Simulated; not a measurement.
Input, command and steps of a relaxation.

```yaml
crystal:
  lattice:
    - [2.0243368247, 1.1687514107, 6.7518057171]
    - [-2.0243368247, 1.1687514107, 6.7518057171]
    - [0.0, -2.0291935459, 6.6984367495]
  atoms:
    - { symbol: "Y", position: [0.2422889188, 0.2422889188, 0.2321520588] }
    - { symbol: "Y", position: [0.7577110812, 0.7577110812, 0.7678479412] }
    - { symbol: O, position: [0.1277473553, 0.1277473553, 0.1156553545] }
    - { symbol: O, position: [0.8722526447, 0.8722526447, 0.8843446455] }
    - { symbol: F, position: [0.3705123248, 0.3705123248, 0.3750158582] }
    - { symbol: F, position: [0.6294876752, 0.6294876752, 0.6249841418] }
basis:
  ecutwfc: 420
kpoints:
  mp_grid: { grid: [6, 6, 6] }
hamiltonian:
  xc: pbe
scf:
  occupations: { method: gaussian, width: 0.02 }
output:
  forces: true
  stress: true
  eigenvalues: true
relax:
  adjacent_minimum: "off"
  f_tol: 0.008
  max_steps: 40
  cell: { stress_tol: 0.015, fix: [a, b, gamma] }
```

```bash
dft run input.yaml --threads 1 --pin off --max-ram 2560MiB --backend cpu --events-out ev --progress --plain --runs-dir out
```

The calculation used an electronic-structure code, DFT PBE, scalar-relativistic, plane waves, PAW.

Of 12 frames 9 are shown, positions in Å and forces in eV/Å; the SCF threshold varies from step to step. Steps run on the plane waves of an earlier cell, with a Pulay correction in the pressure. The basis is chosen afresh for the last frame, the zero of the energies, and at times for earlier ones too; energy and pressure step there, also at an unchanged geometry. The mark taken_back stands on steps that the optimiser undid.

```xyz
6
Lattice="2.0243 1.1688 6.7518 -2.0243 1.1688 6.7518 0.0000 -2.0292 6.6984" Properties=species:S:1:pos:R:3:forces:R:3 pbc="T T T" step=1 free_energy_over_end_meV_per_atom=10.83 pressure_GPa=-7.93
Y     0.0000    0.0953    4.8268    0.0000   -0.1245   -0.1939
Y     0.0000    0.2130   15.3752    0.0000    0.1245    0.1939
O     0.0000    0.0639    2.4998    0.0000    0.0121    0.0207
O     0.0000    0.2444   17.7023    0.0000   -0.0121   -0.0207
F     0.0000    0.1051    7.5153    0.0000    0.1072    0.0735
F     0.0000    0.2032   12.6868    0.0000   -0.1072   -0.0735
6
Lattice="2.0243 0.9217 6.7899 -2.0243 0.9217 6.7899 0.0000 -2.2589 6.8503" Properties=species:S:1:pos:R:3:forces:R:3 pbc="T T T" step=2 free_energy_over_end_meV_per_atom=13.40 pressure_GPa=-7.66 taken_back
Y     0.0000   -0.1283    4.8558    0.0000    0.3130    0.1241
Y     0.0000   -0.2871   15.5743    0.0000   -0.3130   -0.1241
O     0.0000    0.0540    2.5392    0.0000   -0.4321    0.1078
O     0.0000   -0.4693   17.8909    0.0000    0.4321   -0.1078
F     0.0000   -0.1495    7.6135    0.0000    0.0764    0.1537
F     0.0000   -0.2658   12.8166    0.0000   -0.0764   -0.1537
6
Lattice="2.0243 1.0447 6.7721 -2.0243 1.0447 6.7721 0.0000 -2.1239 6.7723" Properties=species:S:1:pos:R:3:forces:R:3 pbc="T T T" step=3 free_energy_over_end_meV_per_atom=1.64 pressure_GPa=-6.66
Y     0.0000    0.0051    4.8351    0.0000    0.0423   -0.0482
Y     0.0000   -0.0396   15.4814    0.0000   -0.0423    0.0482
O     0.0000    0.0377    2.5264    0.0000   -0.0145    0.0350
O     0.0000   -0.0722   17.7900    0.0000    0.0145   -0.0350
F     0.0000   -0.0176    7.5783    0.0000    0.0470    0.0630
F     0.0000   -0.0169   12.7381    0.0000   -0.0470   -0.0630
6
Lattice="2.0243 0.9919 6.7800 -2.0243 0.9919 6.7800 0.0000 -2.1706 6.8041" Properties=species:S:1:pos:R:3:forces:R:3 pbc="T T T" step=5 free_energy_over_end_meV_per_atom=0.56 pressure_GPa=-5.73
Y     0.0000   -0.0108    4.8249    0.0000   -0.0120    0.1014
Y     0.0000   -0.1759   15.5392    0.0000    0.0120   -0.1014
O     0.0000    0.0160    2.5433    0.0000   -0.0102    0.0159
O     0.0000   -0.2027   17.8208    0.0000    0.0102   -0.0159
F     0.0000   -0.0760    7.6222    0.0000    0.0059    0.0227
F     0.0000   -0.1107   12.7419    0.0000   -0.0059   -0.0227
6
Lattice="2.0243 0.9925 6.7800 -2.0243 0.9925 6.7800 0.0000 -2.1691 6.8036" Properties=species:S:1:pos:R:3:forces:R:3 pbc="T T T" step=6 free_energy_over_end_meV_per_atom=0.44 pressure_GPa=-5.86
Y     0.0000   -0.0140    4.8309    0.0000    0.0017    0.0012
Y     0.0000   -0.1702   15.5326    0.0000   -0.0017   -0.0012
O     0.0000    0.0165    2.5427    0.0000   -0.0001    0.0005
O     0.0000   -0.2007   17.8208    0.0000    0.0001   -0.0005
F     0.0000   -0.0747    7.6206    0.0000    0.0003   -0.0025
F     0.0000   -0.1096   12.7430    0.0000   -0.0003    0.0025
6
Lattice="2.0243 0.9915 6.7801 -2.0243 0.9915 6.7801 0.0000 -2.1695 6.8041" Properties=species:S:1:pos:R:3:forces:R:3 pbc="T T T" step=7 free_energy_over_end_meV_per_atom=0.44 pressure_GPa=-5.86
Y     0.0000   -0.0140    4.8314    0.0000    0.0002    0.0003
Y     0.0000   -0.1724   15.5328    0.0000   -0.0002   -0.0003
O     0.0000    0.0161    2.5427    0.0000    0.0004   -0.0005
O     0.0000   -0.2026   17.8215    0.0000   -0.0004    0.0005
F     0.0000   -0.0758    7.6198    0.0000   -0.0003    0.0001
F     0.0000   -0.1107   12.7445    0.0000    0.0003   -0.0001
6
Lattice="2.0243 0.9915 6.7801 -2.0243 0.9915 6.7801 0.0000 -2.1695 6.8041" Properties=species:S:1:pos:R:3:forces:R:3 pbc="T T T" step=8 free_energy_over_end_meV_per_atom=0.04 pressure_GPa=-5.83
Y     0.0000   -0.0140    4.8314    0.0000    0.0006    0.0002
Y     0.0000   -0.1724   15.5328    0.0000   -0.0006   -0.0002
O     0.0000    0.0161    2.5427    0.0000    0.0008   -0.0005
O     0.0000   -0.2026   17.8215    0.0000   -0.0008    0.0005
F     0.0000   -0.0758    7.6198    0.0000   -0.0004    0.0001
F     0.0000   -0.1107   12.7445    0.0000    0.0004   -0.0001
6
Lattice="2.0243 0.9790 6.7819 -2.0243 0.9790 6.7819 0.0000 -2.1803 6.8115" Properties=species:S:1:pos:R:3:forces:R:3 pbc="T T T" step=10 free_energy_over_end_meV_per_atom=0.00 pressure_GPa=-5.79
Y     0.0000   -0.0197    4.8337    0.0000   -0.0006   -0.0010
Y     0.0000   -0.2027   15.5416    0.0000    0.0006    0.0010
O     0.0000    0.0112    2.5441    0.0000    0.0001    0.0021
O     0.0000   -0.2336   17.8313    0.0000   -0.0001   -0.0021
F     0.0000   -0.0918    7.6233    0.0000   -0.0023   -0.0007
F     0.0000   -0.1306   12.7520    0.0000    0.0023    0.0007
6
Lattice="2.0243 0.9777 6.7821 -2.0243 0.9777 6.7821 0.0000 -2.1810 6.8122" Properties=species:S:1:pos:R:3:forces:R:3 pbc="T T T" step=12 free_energy_over_end_meV_per_atom=0.00 pressure_GPa=-5.77
Y     0.0000   -0.0201    4.8339    0.0000   -0.0001   -0.0001
Y     0.0000   -0.2056   15.5425    0.0000    0.0001    0.0001
O     0.0000    0.0107    2.5444    0.0000   -0.0001    0.0002
O     0.0000   -0.2364   17.8320    0.0000    0.0001   -0.0002
F     0.0000   -0.0940    7.6236    0.0000    0.0007   -0.0004
F     0.0000   -0.1317   12.7528    0.0000   -0.0007    0.0004
```

Time: 83 s on 1 thread of AMD EPYC 7R43 64-Core Processor (Zen 3), on a shared host, peak memory 0.5 GiB.